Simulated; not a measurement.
Input and command of a plane-wave DFT calculation:

```yaml
crystal:
  lattice:
    - [3.1408770487, 0.0, 0.0]
    - [0.0, 3.1408770487, 0.0]
    - [0.0, 0.0, 4.42383794]
  atoms:
    - { symbol: Al, position: [0.5, 0.5, 0.5] }
    - { symbol: Ga, position: [0.0, 0.0, 0.0] }
    - { symbol: "N", position: [0.454973928, -0.045026072, 0.7834744227] }
    - { symbol: "N", position: [0.0, 0.5, 0.26173519] }
basis:
  ecutwfc: 500
kpoints:
  mp_grid: { grid: [8, 8, 6] }
hamiltonian:
  xc: r2scan
scf:
  occupations: { method: gaussian, width: 0.05 }
output:
  forces: true
  stress: true
  eigenvalues: true
```

```bash
dft run input.yaml --threads 1 --pin off --max-ram 2560MiB --backend cpu --events-out ev --progress --plain --runs-dir out
```

Processor: Intel(R) Xeon(R) Processor @ 2.50GHz (Skylake/Cascade Lake), 1 thread, on a host shared with other jobs.

Question: Estimate time, memory and problem size.

Answer: About 60 s on 1 thread of Intel(R) Xeon(R) Processor @ 2.50GHz (Skylake/Cascade Lake), with other jobs on the host, peak memory 0.59 GiB. It solves 17 bands at 196 k points (the mesh reduced by symmetry) with about 1093 plane waves, in 8 SCF iterations.
